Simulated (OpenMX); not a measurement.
# Cu2O (Cuprite) (Pn-3m) in OpenMX: band structure with PBE

Aim: the band structure of Cu2O (Cuprite) with PBE.

Program: OpenMX 3.8.5. These are calculated values, not measurements. Logs are shortened: lines on timing, memory, paths and dates and some standing lists are left out, and cuts for length are marked.

**What was measured.**

From “Importance of surface oxygen vacancies for ultrafast hot carrier relaxation and transport in Cu2O”, 2021, arxiv:2103.03167, for a bulk crystal of Cu2O: band gap 2.17 eV (direct).

The runs below are set against these values where they give the same quantity.

## Step 1: The crystal as given

It takes space group Pn-3m (No. 224, cubic). Conventional cell: a = 4.260 Å, b = 4.260 Å, c = 4.260 Å, α = 90.00°, β = 90.00°, γ = 90.00°. Cu (site symmetry -3m) is surrounded by 2 O at 1.84 Å. O (site symmetry -43m) is surrounded by 4 Cu at 1.84 Å.

## Step 2: Band structure, PBE

Input file Cu2O.dat:

```
System.CurrrentDirectory             ./
System.Name                          Cu2O
DATA.PATH                            ./DFT_DATA13
level.of.stdout                      1
level.of.fileout                     0
Species.Number                       2
<Definition.of.Atomic.Species
  Cu  Cu6.0H-s3p2d2f1        Cu_PBE13H
  O   O6.0-s3p2d2            O_PBE13
Definition.of.Atomic.Species>

Atoms.Number                         6
Atoms.SpeciesAndCoordinates.Unit     FRAC
<Atoms.SpeciesAndCoordinates
    1  Cu    0.7500000000    0.2500000000    0.7500000000   9.500  9.500
    2  Cu    0.7500000000    0.7500000000    0.2500000000   9.500  9.500
    3  Cu    0.2500000000    0.7500000000    0.7500000000   9.500  9.500
    4  Cu    0.2500000000    0.2500000000    0.2500000000   9.500  9.500
    5  O     0.5000000000    0.5000000000    0.5000000000   3.000  3.000
    6  O     0.0000000000    0.0000000000    0.0000000000   3.000  3.000
Atoms.SpeciesAndCoordinates>

Atoms.UnitVectors.Unit               Ang
<Atoms.UnitVectors
     4.2600000000    0.0000000000    0.0000000000
     0.0000000000    4.2600000000    0.0000000000
     0.0000000000    0.0000000000    4.2600000000
Atoms.UnitVectors>

scf.XcType                           GGA-PBE
scf.SpinPolarization                 off
scf.ElectronicTemperature            580.226
scf.energycutoff                     500.0
scf.maxIter                          100
scf.EigenvalueSolver                 band
scf.Kgrid                            7 7 7
scf.Mixing.Type                      rmm-diisk
scf.Init.Mixing.Weight               0.05
scf.Min.Mixing.Weight                0.001
scf.Max.Mixing.Weight                0.3
scf.Mixing.History                   25
scf.Mixing.StartPulay                8
scf.criterion                        1.0e-8
scf.stress.tensor                    on
MD.Type                              nomd
Band.dispersion                      on
Band.Nkpath                          6
<Band.kpath
    8   0.000000  0.000000  0.000000    0.000000  0.500000  0.000000  G X
    8   0.000000  0.500000  0.000000    0.500000  0.500000  0.000000  X M
   11   0.500000  0.500000  0.000000    0.000000  0.000000  0.000000  M G
   14   0.000000  0.000000  0.000000    0.500000  0.500000  0.500000  G R
   11   0.500000  0.500000  0.500000    0.000000  0.500000  0.000000  R X
    8   0.500000  0.500000  0.000000    0.500000  0.500000  0.500000  M R
Band.kpath>
```

Potentials or basis: OpenMX 2013 PBE set, Cu6.0H-s3p2d2f1, O6.0-s3p2d2, grid cutoff 500 Ry.

The run is started by

```
openmx Cu2O.dat -nt 1 > Cu2O.std
```

Cu2O.out:

```text
Required cutoff energy (Ryd) for 3D-grids = 500.0000
      Used cutoff energy (Ryd) for 3D-grids = 477.5941, 477.5941, 477.5941
  Num. of grids of a-, b-, and c-axes = 56, 56, 56

  Num.Grid1.    56
  Num.Grid2.    56
  Num.Grid3.    56

  Cell_Volume =    521.705367138884 (Bohr^3)
  GridVol     =      0.002970716604 (Bohr^3)
  Cell vectors (bohr) of the grid cell (gtv)
    gtv_a =  0.143754155560,  0.000000000000,  0.000000000000
    gtv_b =  0.000000000000,  0.143754155560,  0.000000000000
    gtv_c =  0.000000000000,  0.000000000000,  0.143754155560
    |gtv_a| =  0.143754155560
    |gtv_b| =  0.143754155560
    |gtv_c| =  0.143754155560

***********************************************************

***********************************************************
                  SCF history at MD= 1
***********************************************************

   SCF=   1  NormRD=  1.000000000000  Uele= -125.118375510563
   SCF=   2  NormRD=  3.576520053217  Uele= -124.380068834195
   SCF=   3  NormRD=  3.547026656264  Uele= -124.337294325365
   SCF=   4  NormRD=  2.101488457146  Uele= -121.777272130586
   SCF=   5  NormRD=  1.517706897439  Uele= -120.618764954192
   SCF=   6  NormRD=  1.071550625274  Uele= -120.457275316651
   SCF=   7  NormRD=  0.750825475140  Uele= -120.375825440182
   SCF=   8  NormRD=  0.524856737222  Uele= -120.324417226770
   SCF=   9  NormRD=  0.007373118122  Uele= -120.203007366546
   SCF=  10  NormRD=  0.007150768883  Uele= -120.207471415579
   SCF=  11  NormRD=  0.000591017132  Uele= -120.203266895348
   SCF=  12  NormRD=  0.000371725670  Uele= -120.204334993587
   SCF=  13  NormRD=  0.000059627268  Uele= -120.203963556831
   SCF=  14  NormRD=  0.000005642318  Uele= -120.203927806944
   SCF=  15  NormRD=  0.000004702958  Uele= -120.203927126009
   SCF=  16  NormRD=  0.000000170848  Uele= -120.203927172890
   SCF=  17  NormRD=  0.000000002931  Uele= -120.203927105784
   SCF=  18  NormRD=  0.000000000315  Uele= -120.203927103039

***********************************************************
        Total energy (Hartree) at MD = 1
***********************************************************

  Uele.       -120.203927103039

  Ukin.        481.572139754410
  UH0.       -7190.650135833432
  UH1.           0.059635374167
  Una.        -494.206252343909
  Unl.          -2.371930402241
  Uxc0.        -47.177512574386
  Uxc1.        -47.177512574386
  Ucore.      6476.584798019274
  Uhub.          0.000000000000
  Ucs.           0.000000000000
  Uzs.           0.000000000000
  Uzo.           0.000000000000
  Uef.           0.000000000000
  UvdW           0.000000000000
  Utot.       -823.366770580503

  Note:
[... 19 lines left out ...]
  (see also PRB 72, 045121(2005) for the energy contributions)

  Chemical potential (Hartree)      -0.184703525119

***********************************************************
           Eigenvalues (Hartree) of SCF KS-eq.
***********************************************************

   Chemical Potential (Hatree) =  -0.18470352511940
   Number of States            =  87.99999999999990
   Eigenvalues
              Up-spin           Down-spin

   kloop=0
   k1=  -0.42857 k2=  -0.42857 k3=  -0.42857

    1   -4.31575303473886  -4.31575303473886
    2   -4.31575303279208  -4.31575303279208
    3   -4.31575281018332  -4.31575281018332
    4   -4.31570257051738  -4.31570257051738
    5   -2.75758565507056  -2.75758565507056
    6   -2.75715141401197  -2.75715141401197
[... 42 lines left out ...]
   49   -0.01392208996656  -0.01392208996656
   50   -0.01392194001645  -0.01392194001645
   [... 92 higher levels ...]
[... 52 lines left out ...]
   49   -0.00896698681813  -0.00896698681813
   50   -0.00493594555604  -0.00493594555604
   [... 92 higher levels ...]

   [... 169 further k-points ...]

   kloop=171
   k1=   0.00000 k2=  -0.00000 k3=   0.00000

    1   -4.31576610846587  -4.31576610846587
    2   -4.31573951794498  -4.31573951794498
    3   -4.31573951662434  -4.31573951662434
    4   -4.31573951498121  -4.31573951498121
    5   -2.75757267825866  -2.75757267825866
    6   -2.75712933120465  -2.75712933120465
[... 42 lines left out ...]
   49    0.10113106806152   0.10113106806152
   50    0.10113107714143   0.10113107714143
   [... 92 higher levels ...]

***********************************************************
                   Mulliken populations
***********************************************************

  Total spin moment (muB)   0.000000000

                    Up spin      Down spin     Sum           Diff
      1   Cu      9.381417312  9.381417312  18.762834623   0.000000000
      2   Cu      9.381417325  9.381417325  18.762834650   0.000000000
      3   Cu      9.381417313  9.381417313  18.762834625   0.000000000
      4   Cu      9.381417325  9.381417325  18.762834649   0.000000000
      5    O      3.237165363  3.237165363   6.474330726   0.000000000
      6    O      3.237165363  3.237165363   6.474330726   0.000000000

 Sum of MulP: up   =    44.00000 down          =    44.00000
              total=    88.00000 ideal(neutral)=    88.00000

  Decomposed Mulliken populations

    1   Cu          Up spin      Down spin     Sum           Diff
            multiple
  s           0    0.999883362  0.999883362   1.999766723   0.000000000
   sum over m      0.999883362  0.999883362   1.999766723   0.000000000
  s           1    0.285596883  0.285596883   0.571193766   0.000000000
   sum over m      0.285596883  0.285596883   0.571193766   0.000000000
  s           2    0.000522463  0.000522463   0.001044926   0.000000000
   sum over m      0.000522463  0.000522463   0.001044926   0.000000000
   sum over m+mul  1.286002708  1.286002708   2.572005416   0.000000000
  px          0    0.998400244  0.998400244   1.996800487   0.000000000
  py          0    0.998400244  0.998400244   1.996800488   0.000000000
  pz          0    0.998400244  0.998400244   1.996800488   0.000000000
   sum over m      2.995200732  2.995200732   5.990401464   0.000000000
  px          1    0.103088240  0.103088240   0.206176480   0.000000000
  py          1    0.103088403  0.103088403   0.206176805   0.000000000
  pz          1    0.103088358  0.103088358   0.206176715   0.000000000
   sum over m      0.309265000  0.309265000   0.618530001   0.000000000
   sum over m+mul  3.304465732  3.304465732   6.608931465   0.000000000
  d3z^2-r^2   0    0.979789837  0.979789837   1.959579673   0.000000000
  dx^2-y^2    0    0.979789834  0.979789834   1.959579668   0.000000000
  dxy         0    0.925860325  0.925860325   1.851720650   0.000000000
  dxz         0    0.925860309  0.925860309   1.851720618   0.000000000
  dyz         0    0.925860363  0.925860363   1.851720725   0.000000000
   sum over m      4.737160668  4.737160668   9.474321335   0.000000000
  d3z^2-r^2   1    0.008784167  0.008784167   0.017568335   0.000000000
  dx^2-y^2    1    0.008784148  0.008784148   0.017568296   0.000000000
  dxy         1    0.009531005  0.009531005   0.019062011   0.000000000
  dxz         1    0.009531010  0.009531010   0.019062020   0.000000000
  dyz         1    0.009531020  0.009531020   0.019062040   0.000000000
   sum over m      0.046161350  0.046161350   0.092322701   0.000000000
   sum over m+mul  4.783322018  4.783322018   9.566644036   0.000000000
  f5z^2-3r^2  0    0.000795985  0.000795985   0.001591969   0.000000000
  f5xz^2-xr^2 0    0.000875930  0.000875930   0.001751861   0.000000000
  f5yz^2-yr^2 0    0.000875931  0.000875931   0.001751862   0.000000000
  fzx^2-zy^2  0    0.000923899  0.000923899   0.001847797   0.000000000
  fxyz        0    0.002467204  0.002467204   0.004934408   0.000000000
  fx^3-3*xy^2 0    0.000843952  0.000843952   0.001687905   0.000000000
  f3yx^2-y^3  0    0.000843952  0.000843952   0.001687905   0.000000000
   sum over m      0.007626853  0.007626853   0.015253707   0.000000000
   sum over m+mul  0.007626853  0.007626853   0.015253707   0.000000000

    2   Cu          Up spin      Down spin     Sum           Diff
            multiple
  s           0    0.999883362  0.999883362   1.999766724   0.000000000
   sum over m      0.999883362  0.999883362   1.999766724   0.000000000
  s           1    0.285596891  0.285596891   0.571193781   0.000000000
   sum over m      0.285596891  0.285596891   0.571193781   0.000000000
  s           2    0.000522463  0.000522463   0.001044926   0.000000000
   sum over m      0.000522463  0.000522463   0.001044926   0.000000000
   sum over m+mul  1.286002715  1.286002715   2.572005431   0.000000000
  px          0    0.998400244  0.998400244   1.996800487   0.000000000
  py          0    0.998400244  0.998400244   1.996800488   0.000000000
  pz          0    0.998400244  0.998400244   1.996800488   0.000000000
   sum over m      2.995200732  2.995200732   5.990401463   0.000000000
  px          1    0.103088240  0.103088240   0.206176480   0.000000000
  py          1    0.103088405  0.103088405   0.206176810   0.000000000
[... 140 lines left out ...]
    6    O          Up spin      Down spin     Sum           Diff
            multiple
  s           0    0.877843246  0.877843246   1.755686493   0.000000000
   sum over m      0.877843246  0.877843246   1.755686493   0.000000000
  s           1   -0.002357958 -0.002357958  -0.004715915   0.000000000
   sum over m     -0.002357958 -0.002357958  -0.004715915   0.000000000
  s           2   -0.001103288 -0.001103288  -0.002206575   0.000000000
   sum over m     -0.001103288 -0.001103288  -0.002206575   0.000000000
   sum over m+mul  0.874382001  0.874382001   1.748764002   0.000000000
  px          0    0.785561866  0.785561866   1.571123732   0.000000000
  py          0    0.785561608  0.785561608   1.571123217   0.000000000
  pz          0    0.785561661  0.785561661   1.571123322   0.000000000
   sum over m      2.356685136  2.356685136   4.713370271   0.000000000
  px          1   -0.005028973 -0.005028973  -0.010057946   0.000000000
  py          1   -0.005028982 -0.005028982  -0.010057964   0.000000000
  pz          1   -0.005028982 -0.005028982  -0.010057965   0.000000000
   sum over m     -0.015086937 -0.015086937  -0.030173874   0.000000000
   sum over m+mul  2.341598198  2.341598198   4.683196397   0.000000000
  d3z^2-r^2   0    0.003040587  0.003040587   0.006081173   0.000000000
  dx^2-y^2    0    0.003040586  0.003040586   0.006081172   0.000000000
  dxy         0    0.003112649  0.003112649   0.006225297   0.000000000
  dxz         0    0.003112649  0.003112649   0.006225297   0.000000000
  dyz         0    0.003112648  0.003112648   0.006225296   0.000000000
   sum over m      0.015419118  0.015419118   0.030838235   0.000000000
  d3z^2-r^2   1    0.001484653  0.001484653   0.002969307   0.000000000
  dx^2-y^2    1    0.001484656  0.001484656   0.002969313   0.000000000
  dxy         1    0.000932247  0.000932247   0.001864493   0.000000000
  dxz         1    0.000932244  0.000932244   0.001864489   0.000000000
  dyz         1    0.000932245  0.000932245   0.001864491   0.000000000
   sum over m      0.005766046  0.005766046   0.011532092   0.000000000
   sum over m+mul  0.021185164  0.021185164   0.042370327   0.000000000

***********************************************************
       xyz-coordinates (Ang) and forces (Hartree/Bohr)
***********************************************************

<coordinates.forces
  6
    1    Cu     3.19500   1.06500   3.19500   0.000000000014 -0.000000000023  0.000000000023
    2    Cu     3.19500   3.19500   1.06500   0.000000000015  0.000000000023 -0.000000000023
    3    Cu     1.06500   3.19500   3.19500   0.000000000015 -0.000000000024 -0.000000000024
    4    Cu     1.06500   1.06500   1.06500   0.000000000015  0.000000000024  0.000000000024
    5     O     2.13000   2.13000   2.13000  -0.000000000089  0.000000000027 -0.000000001106
    6     O     0.00000   0.00000   0.00000   0.000000000036 -0.000000000027  0.000000001106
coordinates.forces>

***********************************************************
       Fractional coordinates of the final structure
***********************************************************

     1     Cu     0.75000000000000   0.25000000000000   0.75000000000000
     2     Cu     0.75000000000000   0.75000000000000   0.25000000000000
     3     Cu     0.25000000000000   0.75000000000000   0.75000000000000
     4     Cu     0.25000000000000   0.25000000000000   0.25000000000000
     5      O     0.50000000000000   0.50000000000000   0.50000000000000
     6      O     0.00000000000000   0.00000000000000   0.00000000000000
```

It took 17 min on 1 thread of Intel Xeon Platinum 8259CL at 2.50GHz (Skylake/Cascade Lake), shared host; peak memory 1.5 GiB.

What came out:

- Free energy: -22404.9513 eV
- Pressure: 5.6 GPa
- Band gap on the k mesh: 0.53 eV, direct
- Band gap along the path: 0.53 eV, direct
- Mulliken charges: Cu +0.24; O -0.47 e

Levels at the corners of the path, in eV from the valence-band top:
```csv
point,band 41,band 42,band 43,band 44,band 45,band 46,band 47,band 48
Γ,-1.64,0.00,0.00,0.00,0.53,1.40,1.40,8.10
X,-1.20,-1.20,-0.41,-0.41,2.33,2.33,4.39,4.39
M,-1.22,-1.22,-0.68,-0.68,2.02,2.02,3.95,3.95
Γ,-1.64,0.00,0.00,0.00,0.53,1.40,1.40,8.10
R,-1.06,-0.59,-0.59,-0.59,2.61,2.61,2.61,4.99
X|M,-1.20,-1.20,-0.41,-0.41,2.33,2.33,4.39,4.39
R,-1.06,-0.59,-0.59,-0.59,2.61,2.61,2.61,4.99
```

Caveat: Mulliken charges move with the basis; the basis of atomic orbitals isn't converged, which shifts pressures, moduli and gaps.

## Step 3: How close it comes

Step 2. Measured gap of Cu2O: 2.17 eV (direct; quoted in “Importance of surface oxygen vacancies for ultrafast hot carrier relaxation and transport in Cu2O”, 2021, arxiv:2103.03167). This calculation gives 0.53 eV (-1.64 eV). So large a miss can be the level of theory's own, or it may mean another phase, state or a wrong row. The value is that of PBE in an atomic basis (OpenMX 2013 PBE set, Cu6.0H-s3p2d2f1, O6.0-s3p2d2, grid cutoff 500 Ry), whose error adds to the functional's,, without temperature or zero-point motion. Semilocal functionals fall short of measured gaps as a rule.
